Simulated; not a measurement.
# Reading a calculation: LaSF

**The experiment.** The Crystallography Open Database holds a cell as deposited of tetragonal LaSF (space group P4/nmm), temperature not stated (2001): a, c = 4.040, 6.970 Å, 18.96 Å³/atom.

Method: PBE, scalar-relativistic; no spin polarisation; PAW, 420 eV, Γ-centred 8×8×4 mesh, 0.05 eV Gaussian smearing. The datasets are the program's generated set soft_2.

The chain of runs began from a cell as deposited in COD, expanded in volume.

The relaxed structure (symmetry read at 0.01 Å). The structure is tetragonal, space group P4/nmm (No. 129). Conventional cell: a = 4.057 Å, b = 4.057 Å, c = 7.026 Å, α = 90.00°, β = 90.00°, γ = 90.00°. La (site symmetry 4mm) has 4 F at 2.60 Å and 5 S at 2.93 to 2.99 Å as nearest neighbours. S (site symmetry 4mm) has 5 La at 2.93 to 2.99 Å and 4 F at 3.19 Å as nearest neighbours. F (site symmetry -4m2) is surrounded by 4 La at 2.60 Å and 4 F at 2.87 Å. (Neighbours are counted to 15 % beyond the shortest distance.)

Results at this level of theory:

| Property | Result |
| --- | --- |
| Volume | 19.27 Å³/atom |
| Band gap | 1.49 eV |
| Smallest direct gap | 1.49 eV |
| Bader charges | La 2.02; S -1.21; F -0.81 e |
| f electrons (orthogonalised atomic orbitals) | La 0.25 |
| Formation energy from the elements (0 K, uncorrected) | -3.10 eV/atom |
| Bulk modulus (Birch–Murnaghan) | 91 GPa |
| Pressure derivative B0′ | 4.4 |
| Shear modulus (Hill) | 42 GPa |
| Young's modulus | 109 GPa |
| Poisson's ratio | 0.30 |
| Elastically stable | yes |

Q: Should it be a metal or an insulator?

A: Formal charges La³⁺, S²⁻, F⁻ balance and leave closed shells on every ion, so a band insulator is expected, and the gap is 1.49 eV.

Q: What kind of gap is it?

A: It is direct, 1.49 eV. Within 0.6 eV of the edges the projected states are 81 % S 3p at the top of the valence band and 72 % La 5d at the bottom of the conduction band. Crossing the gap moves an electron from the anion's filled p shell to the metal's empty orbitals, as in polar semiconductors.

Q: How ionic is it?

A: Bader charges against formal ones: La +2.02 (+3), S −1.21 (−2), F −0.81 (−1). The cations give up 67 % of the formal charge; Bader charges stay under formal ones because the anions' density reaches into the cations' basins.

Q: How stiff is it, in energy terms?

A: B0·V0 = 90.8 GPa × 19.27 Å³ = 10.92 eV/atom sets the scale: near the minimum ΔE ≈ ½ B0 V0 x², with x = V/V0 − 1, and a pressure of 0.9 GPa squeezes the volume by about 1 %. At the ends of the curve: x = −5.5 % predicts 16.5 meV/atom and the run gives 18.3; x = +10.0 % predicts 54.6 meV/atom and the run gives 45.9. The curve is steeper than the parabola on the compressed side and flatter on the expanded side: the bulk modulus rises with pressure.

Q: Which Debye temperature follows from the elastic moduli?

A: K = 91 GPa and G = 42 GPa (Hill). With a density of 5.457 g/cm³ (mean mass 63.3 u, 19.27 Å³/atom), K = 91.0 and G = 41.8 GPa from the unrounded constants, v_l = √((K + 4G/3)/ρ) = 5180 m/s and v_t = √(G/ρ) = 2770 m/s. The mean [(1/v_l³ + 2/v_t³)/3]^(−1/3) is 3090 m/s, and θ_D = (ħ/k_B)(6π²/V)^(1/3) v_m ≈ 340 K, with V the volume an atom.

**Against experiment.** PBE gives 4.057, 7.026 Å and 19.27 Å³/atom, +1.6 % in volume (+0.5 % in length) from the database's cell. PBE usually overestimates volumes by a few per cent.

Kohn–Sham gaps of semilocal functionals lie under measured ones, often by a third or more. No spin–orbit coupling, a notable omission for heavy elements.

Wall time of the runs with 6 atoms in the input, where recorded: PBE fixed-volume relaxation (7 runs), 1.7 to 4.8 s each; PBE single point, 8.1 s; PBE elastic-constant run, 50 s. They ran on 4 threads of AMD EPYC 9R45 (Zen 5). Launch command: `dft run input.yaml --threads 4 --pin off --max-ram 8192MiB --backend cpu --events-out ev --progress --plain --runs-dir out`. This isn't a like-for-like benchmark. The hosts were shared with other jobs. The program was a development build.
